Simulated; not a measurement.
The system is B2W.

```
W B
1.0
     3.02000    0.00000    0.00000
    -1.51000    2.61540    0.00000
     0.00000    0.00000    3.05000
W B
1 2
Cartesian
  0.0000 0.0000 0.0000
  1.5100 0.8718 1.5250
  0.0000 1.7436 1.5250
```

* Program: an electronic-structure code
* Task: relaxation of cell and atoms
* Functional: LDA
* Potentials or basis: built-in PAW
* Cutoff: 420 eV (not typed: the program's choice for these potentials)
* k mesh: 10 × 10 × 9
* Occupations: fermi-dirac, width 0.05 eV
* Spin: no spin polarisation

At the start: volume 8.03 Å³/atom.

Task: How do energy, volume and symmetry change on relaxing?

Result: It ends after 9 steps and the volume is 8.51 Å³/atom (+6.0 %); space group P6/mmm (No. 191, to 0.05 Å).

Step by step:
```tsv
step	energy change (eV)	largest force (eV/Å)	volume (Å³)
1	0.0000	0.0000	24.09
2	-0.1335	0.0000	25.50
3	-0.1477	0.0000	25.60
4	-0.1541	0.0000	25.55
5	-0.1544	0.0000	25.53
6	-0.1544	0.0000	25.53
7	-0.1583	0.0000	25.53
8	-0.1583	0.0000	25.54
9	-0.1583	0.0000	25.54
```

Final structure:
```cif
data_structure
_symmetry_space_group_name_H-M 'P 1'
_symmetry_Int_Tables_number 1
_cell_length_a 2.9944
_cell_length_b 2.9944
_cell_length_c 3.2887
_cell_angle_alpha 90.000
_cell_angle_beta 90.000
_cell_angle_gamma 120.000
_cell_volume 25.54
loop_
_atom_site_label
_atom_site_type_symbol
_atom_site_fract_x
_atom_site_fract_y
_atom_site_fract_z
_atom_site_occupancy
W1 W 0.00000 0.00000 0.00000 1
B1 B 0.66667 0.33333 0.50000 1
B2 B 0.33333 0.66667 0.50000 1
```

Caveat: the plane-wave basis is chosen anew once the cell has moved, so the energies of steps on either side of that aren't comparable; the PAW data sets come from PBE, with cores solved anew for the run's functional, which leaves a small shift of forces and pressure.

Run time: the LDA cell relaxation behind this (3 atoms in its input) took 7.4 s (wall time) on 2 threads of Arm Neoverse V2, with a peak memory of 0.31 GiB. Launch command: `dft run input.yaml --threads 2 --pin off --max-ram 5632MiB --backend cpu --events-out ev --progress --plain --runs-dir out`. The host was shared, and the program was a development build.
